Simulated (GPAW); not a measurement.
Here is a GPAW 26.7.0 calculation.

run.py

```python
from ase import Atoms
from ase.filters import FrechetCellFilter
from ase.io import write
from ase.optimize import BFGS
from ase.units import GPa
from gpaw import GPAW, PW, setup_paths

setup_paths.insert(0, '.')

atoms = Atoms(['As', 'As'],
              cell=[[1.8807968987, 1.0858785957, 3.5140619945],
                    [-1.8807968987, 1.0858785957, 3.5140619945],
                    [0.0, -2.1717571915, 3.5140619945]],
              scaled_positions=[[0.226, 0.226, 0.226],
                                [0.774, 0.774, 0.774]],
              pbc=True)

calc = GPAW(mode=PW(600),
            xc='PBEsol',
            kpts={'size': (7, 7, 7), 'gamma': True},
            occupations={'name': 'fermi-dirac', 'width': 0.05},
            nbands=13,
            convergence={'density': 1e-05, 'forces': 0.0001},
            maxiter=150,
            txt='gpaw.txt')
atoms.calc = calc
opt = BFGS(FrechetCellFilter(atoms, scalar_pressure=5 * GPa), trajectory='relax.traj', logfile='-')
done = opt.run(fmax=0.02, steps=60)
calc.write('gs.gpw')
write('result.traj', atoms)
print('Converged:', done)
print('Cell:', atoms.cell.cellpar().round(4))
print('Volume:', round(atoms.get_volume(), 4))
print(atoms.get_scaled_positions().round(5))
```

Potentials or basis: PAW data sets generated in the run's folder for this functional, pw.

Run with:

```bash
$ gpaw-setup -f PBEsol As
$ OMP_NUM_THREADS=1 python run.py
```

Problem. Predict the relaxed volume.

Solution. 19.45 Å³/atom.

Problem. Estimate the space group after relaxing (to 0.05 Å).

Solution. R-3m (No. 166).

Step by step:
```csv
step,energy change (eV),largest force (eV/Å),pressure (GPa),volume (Å³)
1,0.0000,0.3870,0.41,43.06
2,-0.0016,0.3809,1.19,42.50
3,0.0441,0.2974,6.57,39.20
4,0.0386,0.2092,6.19,39.20
5,0.0266,0.1675,4.78,39.05
6,0.0231,0.2203,4.47,39.05
7,0.0187,0.2218,4.21,38.99
8,0.0173,0.1399,4.44,38.96
9,0.0173,0.0016,4.96,38.91
```

Caveat: the real-space grid changes only in steps as the cell moves.

The PBEsol cell relaxation behind this (2 atoms in its input) needed 1.9 min of wall time on one thread of Arm Neoverse V2. The host was shared with other jobs, which can slow a run.
